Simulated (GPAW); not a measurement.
CsI:

```
CELL_PARAMETERS angstrom
4.56670 0.00000 0.00000
0.00000 4.56670 0.00000
0.00000 0.00000 4.56670
ATOMIC_POSITIONS crystal
Cs 0.00000 0.00000 0.00000
I 0.50000 0.50000 0.50000
```

```yaml
Program: GPAW 26.7.0
Task: relaxation of cell and atoms
Functional: PBEsol
Potentials_or_basis: PAW data sets generated in the run's folder for this functional
Cutoff: 600 eV
Basis: pw
k_mesh: 6 × 6 × 6
Occupations: fermi-dirac, width 0.05 eV
Spin: no spin polarisation
```

At the start: pressure -0.4 GPa; volume 47.62 Å³/atom.

**Question.** How do energy, volume and symmetry change on relaxing?

**Answer.** Over 3 steps the energy falls by 2.2 meV/atom and the volume is 45.85 Å³/atom (-3.7 %); space group Pm-3m (No. 221, to 0.05 Å).

Step by step:
```csv
step,energy change (eV),largest force (eV/Å),pressure (GPa),volume (Å³)
1,0.0000,0.0000,-0.42,95.24
2,-0.0006,0.0000,-0.39,94.99
3,-0.0044,0.0000,0.03,91.70
```

Final structure:
```yaml
crystal:
  lattice:
    - [4.50950, 0.00000, 0.00000]
    - [0.00000, 4.50950, 0.00000]
    - [0.00000, 0.00000, 4.50950]
  atoms:
    - { symbol: Cs, position: [0.00000, 0.00000, 0.00000] }
    - { symbol: I, position: [0.50000, 0.50000, 0.50000] }
```

Caveat: the real-space grid changes only in steps as the cell moves.

Time and hardware: the PBEsol cell relaxation behind this (2 atoms in its input) took 53 s on one thread of Arm Neoverse V1. The host was shared with other jobs, which can slow a run.
